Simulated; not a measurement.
The system is CuF2.

```
CELL_PARAMETERS angstrom
3.74701 0.00000 0.00000
0.00000 3.74701 0.00000
0.00000 0.00000 3.60731
ATOMIC_POSITIONS crystal
Cu 0.00000 0.00000 0.00000
F 0.00000 0.50000 0.00000
F 0.50000 0.00000 0.00000
```

The cell comes from a database or a generator and needn't be the stable form of this composition.

```yaml
Program: an electronic-structure code
Task: relaxation of cell and atoms
Functional: PBEsol
Potentials_or_basis: all-electron LAPW, scalar-relativistic
Basis_error_allowed: 0.002 eV/atom
k_mesh: 7 × 7 × 7
Occupations: fermi-dirac, width 0.05 eV
Spin: no spin polarisation
```

At the start: volume 16.88 Å³/atom.

Problem. Where does the relaxation end?

Solution. Over 9 steps the energy falls by 7.2 meV/atom and the volume is 15.69 Å³/atom (-7.0 %); space group P4/mmm (No. 123, to 0.05 Å).

The path:
```csv
step,energy change (eV),largest force (eV/Å),volume (Å³)
1,0.0000,0.0000,50.65
2,-0.0136,0.0000,50.07
3,-0.0212,0.0000,49.10
4,-0.0212,0.0000,49.12
5,-0.0213,0.0000,49.07
6,-0.0215,0.0000,47.60
7,-0.0216,0.0000,47.45
8,-0.0216,0.0000,47.08
9,-0.0216,0.0000,47.08
```

Final structure:
```
CELL_PARAMETERS angstrom
3.69305 0.00000 0.00000
0.00000 3.69305 0.00000
0.00000 0.00000 3.45198
ATOMIC_POSITIONS crystal
Cu 0.00000 0.00000 0.00000
F 0.00000 0.50000 0.00000
F 0.50000 0.00000 0.00000
```

Caveat: the run has no spin polarisation.

Cost: the PBEsol cell relaxation behind this (3 atoms in its input) needed 58 s (wall time) on 2 threads of Arm Neoverse V2, with a peak memory of 0.48 GiB. Command: `dft run input.yaml --threads 2 --pin off --max-ram 8192MiB --backend cpu --events-out ev --progress --plain --runs-dir out`. The host was shared, so the time is rough. The program was a development build.
